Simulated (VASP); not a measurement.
## Te2Pd: relaxation of cell and atoms with PBEsol+D3(BJ)

Te2Pd:

```
Te Pd
1.0
     4.00724    0.00000    0.00000
    -2.00362    3.47037    0.00000
     0.00000    0.00000    4.90472
Te Pd
2 1
Direct
  0.33333 0.66667 0.27301
  0.66667 0.33333 0.72699
  0.00000 0.00000 0.00000
```

* Program: VASP 6.6.1
* Task: relaxation of cell and atoms
* Functional: PBEsol
* Dispersion: D3(BJ)
* Potentials or basis: VASP PAW PBE potentials, release 64 (Te, Pd)
* Cutoff: 520 eV
* k mesh: 9 × 9 × 6
* Occupations: gaussian, width 0.02 eV
* Spin: collinear spin, ferromagnetic start
* Starting moments: [0, 0, 1] μB
* Further INCAR settings: ALGO = Normal; EDIFF = 1e-07; IBRION = 2; EDIFFG = -0.002; NSW = 80; ISIF = 3

```json
{
 "Energy gained by relaxing": "0.0 meV/atom",
 "Ionic steps": "4",
 "Pressure after relaxing": "0.0 GPa",
 "Band gap on the k mesh": "none (metal or under the smearing width)",
 "Net moment": "0.00 μB per cell",
 "Valence electrons inside the program's atomic spheres": "Te 3.34; Pd 9.64",
 "Dispersion energy per atom": "-0.535 eV"
}
```

Final structure:
```xyz
3
Lattice="4.0073 0.0000 0.0000 -2.0037 3.4705 0.0000 0.0000 0.0000 4.9049" Properties=species:S:1:pos:R:3 pbc="T T T"
Te    0.0000    2.3136    1.3391
Te    2.0037    1.1568    3.5659
Pd    0.0000    0.0000    0.0000
```

Levels at points of the mesh, in eV from the Fermi level:
Spin up:
```csv
k point,band 8,band 9,band 10,band 11,band 12,band 13,band 14,band 15
"(0.00, 0.00, 0.00)",-2.41,-0.09,-0.09,0.45,0.45,1.94,2.91,5.33
"(0.00, 0.00, 0.50)",-1.90,-1.20,-1.20,-0.78,2.06,2.06,4.69,5.31
```
Spin down:
```csv
k point,band 8,band 9,band 10,band 11,band 12,band 13,band 14,band 15
"(0.00, 0.00, 0.00)",-2.41,-0.09,-0.09,0.45,0.45,1.94,2.91,5.33
"(0.00, 0.00, 0.50)",-1.90,-1.20,-1.20,-0.78,2.06,2.06,4.69,5.31
```

Run time: 77 s on 4 MPI ranks on Intel(R) Xeon(R) Platinum 8488C (Sapphire Rapids) (shared host), peak memory 0.29 GiB a rank.

Caveat: the PAW data sets were made with another functional, which shifts forces and pressure a little; pairwise dispersion overbinds metals, which lowers pressure and volume. The run has no spin-orbit coupling, so splittings on Te are missing.
